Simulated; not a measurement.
# CdP2: a trial structure relaxed

Where does CdP2 go from the start given, structure reported for this formula (Pna2_1, No. 33)?

Method: DFT PBE, scalar-relativistic, plane waves, PAW.

## Step 1: The structure to begin with

Symmetry: Pna2_1, No. 33, orthorhombic system. Conventional cell: a = 9.900 Å, b = 5.408 Å, c = 5.171 Å, α = 90.00°, β = 90.00°, γ = 90.00°. Around Cd (site symmetry 1) lie 4 P at 2.50 to 2.63 Å. P (site symmetry 1) has 2 P at 2.05 to 2.39 Å and 2 Cd at 2.50 to 2.63 Å as nearest neighbours. P (site symmetry 1) is surrounded by 2 P at 2.05 to 2.39 Å and 2 Cd at 2.53 to 2.58 Å.

Structure file:

```
CELL_PARAMETERS angstrom
9.90000 0.00000 0.00000
0.00000 5.40800 0.00000
0.00000 0.00000 5.17100
ATOMIC_POSITIONS crystal
Cd 0.15290 0.10160 0.26060
Cd 0.84710 0.89840 0.76060
Cd 0.34710 0.60160 0.76060
Cd 0.65290 0.39840 0.26060
P 0.99260 0.26970 0.93240
P 0.00740 0.73030 0.43240
P 0.50740 0.76970 0.43240
P 0.49260 0.23030 0.93240
P 0.11860 0.44580 0.58500
P 0.88140 0.55420 0.08500
P 0.38140 0.94580 0.08500
P 0.61860 0.05420 0.58500
```

## Step 2: Probe: one point at the start

File input.yaml:

```yaml
crystal:
  lattice:
    - [9.9, 0.0, 0.0]
    - [0.0, 5.408, 0.0]
    - [0.0, 0.0, 5.171]
  atoms:
    - { symbol: Cd, position: [0.1529, 0.1016, 0.2606] }
    - { symbol: Cd, position: [0.8471, 0.8984, 0.7606] }
    - { symbol: Cd, position: [0.3471, 0.6016, 0.7606] }
    - { symbol: Cd, position: [0.6529, 0.3984, 0.2606] }
    - { symbol: P, position: [0.9926, 0.2697, 0.9324] }
    - { symbol: P, position: [0.0074, 0.7303, 0.4324] }
    - { symbol: P, position: [0.5074, 0.7697, 0.4324] }
    - { symbol: P, position: [0.4926, 0.2303, 0.9324] }
    - { symbol: P, position: [0.1186, 0.4458, 0.585] }
    - { symbol: P, position: [0.8814, 0.5542, 0.085] }
    - { symbol: P, position: [0.3814, 0.9458, 0.085] }
    - { symbol: P, position: [0.6186, 0.0542, 0.585] }
basis:
  ecutwfc: 420
kpoints:
  mp_grid: { grid: [2, 4, 4] }
hamiltonian:
  xc: pbe
scf:
  occupations: { method: gaussian, width: 0.1 }
  lower_state_search: "off"
output:
  forces: true
  stress: true
  eigenvalues: true
```

On the command line:

```
> dft run input.yaml --threads 1 --pin off --max-ram 2560MiB --backend cpu --events-out ev --progress --plain --runs-dir out
```

What it wrote:

```text
Warning: RAYON_NUM_THREADS=1 ignored (pool sized by the plan → 1); use --threads N
Engine: dft, x86_64-unknown-linux-gnu
Pseudopotentials: kind: paw
Pseudopotential: Cd, paw, valence charge 20, recommended cutoff 420 eV (normal), Cd.paw
Pseudopotential: P, paw, valence charge 5, recommended cutoff 420 eV (normal), P.paw
Functional definition: PBE
  parameter kappa = 0.804
  parameter beta = 0.06672455060314922
  exchange = pbe_x(kappa = kappa, mu = beta*pi^2/3)
  correlation = pbe_c(beta = beta)
Crystal: 12 atoms, lattice volume = 276.851 Å³
Basis set: ecut = 420 eV, 5399 PW (Γ), exchange–correlation on 144×80×72 points (8 copies of the dense FFT grid, shifted against one another)
Bands: 72, of which v1, the nominal top of the filled ones, is band 60 counted from 1 (59 counted from 0)
Symmetry: 4 space group operations
Space group: Pna21 (ITA 33), of the structure as read, at distance tolerance 6.5e-5 Å
k-points: 18 of 32 (time reversal used)
Non-local potential: Cd, projectors of the file, l = 0: 3, l = 1: 2, l = 2: 2, l = 3: 1
Non-local potential: P, projectors of the file, l = 0: 2, l = 1: 2, l = 2: 2
PAW form: soft (Blöchl's): semilocal exchange-correlation on the pseudo side does not see the compensation charge
PAW one-centre angular grid: Cd, 590 points (default); XC on 64 Gauss nodes
PAW one-centre angular grid: P, 110 points (default); XC on 64 Gauss nodes
Initial density: superposition of atomic densities (neutral atoms: chi_scale 0, normalization atom), corrected by the library's trained network
Initial wavefunctions: pseudopotential atomic-orbital guess
Functional: x = pbe(κ = 0.804, μ = 0.2195149727645171), c = pbe(β = 0.06672455060314922)
SCF iter   1: F=—  HF=-39064.150696 eV  |F-HF|=—  |Δ(HF+E_count)|=         —  Δρ=1.97e-3  dr2=1.17e-2  ethr=1.77e-3  ⟨swp⟩=8.8  Hψ=6109  notcnv=0
preconditioner: auto → Resta (q_TF=auto, 2.373 Å⁻¹)  ε∞=5.5  [insulator: Δε(μ)=1.263 eV  Ē_g=9.889 eV  σ=0.100 eV  W_gap=1.00  n_scr=56 (ndim 8)  ℏωp=20.9 eV  f_vac=0.076  D(μ)=0.00/eV (n_scr^D=0)  ε∞_Penn≈5.5]
SCF iter   2: F=—  HF=-39064.150540 eV  |F-HF|=—  |Δ(HF+E_count)|=   1.56e-4  Δρ=1.08e-3  dr2=3.28e-3  ethr=9.74e-6  ⟨swp⟩=2.9  Hψ=2187  notcnv=0  defer=3
SCF iter   3: F=—  HF=-39064.151142 eV  |F-HF|=—  |Δ(HF+E_count)|=   6.02e-4  Δρ=2.22e-4  dr2=1.60e-4  ethr=2.73e-6  ⟨swp⟩=2.0  Hψ=1961  notcnv=0
automatic band count: iteration 3 solves 69 bands in place of 72: the levels show a gap, and the empty bands left out lie too high to hold charge; the band table lists the bands solved (type scf.n_extra_bands for more)
SCF iter   4: F=—  HF=-39064.151232 eV  |F-HF|=—  |Δ(HF+E_count)|=   9.02e-5  Δρ=8.86e-5  dr2=2.84e-5  ethr=1.33e-7  ⟨swp⟩=2.4  Hψ=2028  notcnv=0
SCF iter   5: F=—  HF=-39064.151375 eV  |F-HF|=—  |Δ(HF+E_count)|=   1.43e-4  Δρ=3.28e-5  dr2=3.69e-6  ethr=2.36e-8  ⟨swp⟩=2.0  Hψ=1956  notcnv=0
SCF iter   6: F=—  HF=-39064.151378 eV  |F-HF|=—  |Δ(HF+E_count)|=   3.78e-6  Δρ=1.60e-5  dr2=6.19e-7  ethr=3.07e-9  ⟨swp⟩=2.2  Hψ=2226  notcnv=0
SCF iter   7: F=-39064.151379 eV  HF=-39064.151379 eV  |F-HF|=5.17e-8  |Δ(HF+E_count)|=   4.44e-7  Δρ=3.87e-6  dr2=6.28e-8  ethr=8.33e-11  ⟨swp⟩=10.1  Hψ=6319  notcnv=0
SCF 1 converged in 7 iterations: F = -39064.151379 eV  dr2 = 6.28e-8
SCF converged after 7 iterations
Free energy (F): -39064.151379 eV
Harris-Foulkes:  -39064.151379 eV  (|F-HF|=5.17e-8)
Internal energy: -39064.151379 eV  (E = F + TS)
E sigma→0 (E₀):  -39064.151379 eV
Fermi energy:    8.050642 eV
--- Per-component energies (eV) ---
  E_band       = -2024.006722
  E_kinetic    = 2586.087739
  E_local      = -17115.228465  (includes V_loc(G=0)·N_el)
  E_nonlocal   = 400.805769
  E_hartree    = 7846.455618
  E_xc         = -1202.156350
  E_vxc        = -1376.840513  (∫ρ·V_xc dr)
  E_paw        = -20882.554976  (= ΣΔE_a)
  E_vpaw       = -2211.726726  (= ΣTr[D̂ρ^β])
  E_aug_tail   = 0.000080  (compensation charges beyond the density's cutoff)
  E_ewald      = -10697.560794
  E_smearing   = -0.000000  (= −TS)
  E_closure    = 0.000000  (closes the sum)
  Σ components = -39064.151379   (vs F -39064.151379, Δ=0.00e0)
--- Forces (eV/Å), atoms counted from 1 ---
  atom   1  Cd     0.40995511    -0.40720815     0.07033167
  atom   2  Cd    -0.40995511     0.40720815     0.07033167
  atom   3  Cd    -0.40995511    -0.40720815     0.07033167
  atom   4  Cd     0.40995511     0.40720815     0.07033167
  atom   5  P      0.72207319    -0.62936966    -1.76309957
  atom   6  P     -0.72207319     0.62936966    -1.76309957
  atom   7  P     -0.72207319    -0.62936966    -1.76309957
  atom   8  P      0.72207319     0.62936966    -1.76309957
  atom   9  P      0.72497662    -1.10818386     1.69277976
  atom  10  P     -0.72497662     1.10818386     1.69277976
  atom  11  P     -0.72497662    -1.10818386     1.69277976
  atom  12  P      0.72497662     1.10818386     1.69277976
  max |Σ_I F_I| component: 4.74e-5 eV/Å
--- Stress (GPa, compression-positive) ---
        2.890849      -0.000000      -0.000000
       -0.000000       5.779110       0.000000
       -0.000000       0.000000       3.012914
  P = ⅓ Tr σ = 3.8943 GPa (38.943 kbar)
--- Band table (eV; the first three rows and the last of 18) ---
  k-point 0: bands = ["-94.7566", "-94.7566", "-94.7566", "-94.7566", "-55.8333", "-55.8332", "-55.8332", "-55.8331", "-55.8057", "-55.8057", "-55.8055", "-55.8055", "-55.8030", "-55.8030", "-55.8029", "-55.8028", "-6.0291", "-5.8452", "-3.9911", "-3.8891", "-2.6365", "-2.4820", "-1.5603", "-1.3610", "-0.9639", "-0.9465", "-0.8829", "-0.8754", "-0.8585", "-0.8479", "-0.8002", "-0.7855", "-0.7846", "-0.7205", "-0.7144", "-0.7105", "-0.6459", "-0.6415", "-0.6210", "-0.5301", "-0.2458", "-0.2054", "0.9318", "1.7301", "2.1732", "2.2683", "2.7091", "2.8740", "3.5098", "4.0779", "4.1675", "5.0944", "5.1131", "5.3054", "5.5587", "5.7183", "6.2794", "6.3828", "6.7376", "7.4113", "8.7615", "8.8375", "9.4154", "9.4608", "10.0683", "10.1516", "10.3051", "10.8437", "10.9734"]
  k-point 1: bands = ["-94.7566", "-94.7566", "-94.7566", "-94.7566", "-55.8332", "-55.8332", "-55.8332", "-55.8331", "-55.8057", "-55.8057", "-55.8056", "-55.8056", "-55.8030", "-55.8030", "-55.8029", "-55.8029", "-5.8099", "-5.6463", "-4.4032", "-4.3926", "-2.2933", "-2.1372", "-1.5990", "-1.4736", "-0.9493", "-0.9192", "-0.9123", "-0.8730", "-0.8700", "-0.8421", "-0.8326", "-0.7864", "-0.7346", "-0.7237", "-0.7165", "-0.6873", "-0.6529", "-0.6251", "-0.6182", "-0.5986", "-0.2320", "-0.0365", "0.6537", "1.3516", "2.3852", "2.3865", "2.8569", "2.9010", "3.7483", "3.7540", "4.2485", "4.4924", "5.1865", "5.3320", "5.3367", "5.6605", "5.7175", "6.6762", "6.8942", "7.2371", "9.1140", "9.2385", "9.6332", "9.7036", "10.5110", "10.6355", "10.7976", "10.9312", "11.4703"]
  k-point 2: bands = ["-94.7566", "-94.7566", "-94.7566", "-94.7566", "-55.8332", "-55.8332", "-55.8332", "-55.8332", "-55.8056", "-55.8056", "-55.8056", "-55.8056", "-55.8029", "-55.8029", "-55.8029", "-55.8029", "-5.2031", "-5.2031", "-5.1035", "-5.1035", "-1.7849", "-1.7849", "-1.7545", "-1.7545", "-0.9481", "-0.9481", "-0.8857", "-0.8857", "-0.8703", "-0.8703", "-0.8217", "-0.8217", "-0.7044", "-0.7044", "-0.6795", "-0.6795", "-0.6343", "-0.6343", "-0.6179", "-0.6179", "0.0249", "0.0249", "0.5612", "0.5612", "2.8197", "2.8197", "2.9292", "2.9292", "3.6178", "3.6178", "3.9612", "3.9612", "4.8154", "4.8154", "5.6752", "5.6752", "6.7105", "6.7105", "6.8103", "6.8103", "9.2364", "9.2364", "9.8836", "9.8836", "11.0334", "11.0334", "11.2575", "11.2575", "11.7748"]
  k-point 17: bands = ["-94.7566", "-94.7566", "-94.7566", "-94.7566", "-55.8332", "-55.8332", "-55.8332", "-55.8332", "-55.8056", "-55.8056", "-55.8056", "-55.8056", "-55.8030", "-55.8030", "-55.8029", "-55.8029", "-5.0952", "-5.0952", "-5.0715", "-5.0715", "-1.8058", "-1.8058", "-1.7249", "-1.7249", "-0.9273", "-0.9273", "-0.8974", "-0.8974", "-0.7661", "-0.7661", "-0.7489", "-0.7489", "-0.6984", "-0.6984", "-0.6911", "-0.6911", "-0.6506", "-0.6506", "-0.5975", "-0.5975", "-0.3274", "-0.3274", "-0.0067", "-0.0067", "2.1829", "2.1829", "2.9614", "2.9614", "3.7958", "3.7958", "4.2344", "4.2344", "5.5750", "5.5750", "6.2505", "6.2505", "7.0146", "7.0146", "7.2033", "7.2033", "9.1342", "9.1342", "10.0680", "10.0680", "10.9052", "10.9052", "11.0514", "11.0514", "11.3997"]
```

It took 22 s on 1 thread of Intel Xeon Platinum 8488C (Sapphire Rapids), shared host; peak memory 0.61 GiB.

From the probe: pressure 3.9 GPa, largest force 2.15 eV/Å, gap on this mesh 1.26 eV. Stress or forces are large, so a loose relaxation on a coarse mesh comes first.

(Continued in part 2 of 3.)
